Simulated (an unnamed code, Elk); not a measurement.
# Bonding profile in RbBr

```
Rb Br
1.0
     0.00000    3.42750    3.42750
     3.42750    0.00000    3.42750
     3.42750    3.42750    0.00000
Rb Br
1 1
Direct
  0.00000 0.00000 0.00000
  0.50000 0.50000 0.50000
```

Atoms are numbered in the order listed.

The cell is COD entry 1010048, as deposited and not checked against the literature; nothing was relaxed. It is an old determination, and later ones may differ.

Theory: DFT, PBE, all-electron APW+lo, Dirac cores, scalar-relativistic bands (Elk 11.2.3 with local patches).

Settings: a Γ-centred 7×7×7 k mesh, Fermi–Dirac smearing of 0.0136 eV, R·Kmax = 8 on the mean sphere radius, lmax = 10, no spin polarisation; local orbitals for empty d or f shells were added to the species files; the unnamed code's LAPW agrees with Elk's plain run of this crystal within 0.15 eV in the gap (where the two part, Elk's levels and gaps are left out).

The line runs from the nucleus of Br2 to its nearest neighbour, Rb1 or a periodic image of it, 3.428 Å away.

Sphere radii: Rb 2.60, Br 2.40 bohr.

The ELF can kink where the line crosses a sphere's surface.

Rows next to the minimum are withheld:

| x (Å) | density (e/Å³) | ELF |
| --- | --- | --- |
| 0.116 | 382 | 0.43 |
| 0.290 | 56.1 | 0.78 |
| 0.465 | 7.36 | 0.34 |
| 0.639 | 1.99 | 0.24 |
| 0.813 | 1.1 | 0.64 |
| 0.988 | 0.65 | 0.81 |
| 1.162 | 0.37 | 0.81 |
| 1.336 | 0.21 | 0.70 |
| 2.382 | 0.502 | 0.77 |
| 2.556 | 1.07 | 0.83 |
| 2.730 | 2.05 | 0.67 |
| 2.905 | 4.18 | 0.21 |
| 3.079 | 25.8 | 0.61 |
| 3.253 | 175 | 0.49 |

(1) Where is the density lowest on the line, and how low?

Answers

(1) 0.076 e/Å³, about 1.80 Å from Br2, where the ELF is 0.05.

Wall-clock times with 2 atoms in the input: unnamed code, 5.3 s on one thread (processor not recorded). Each time covers all that its run computed. Some hosts were shared with other jobs. The unnamed code was a development build.
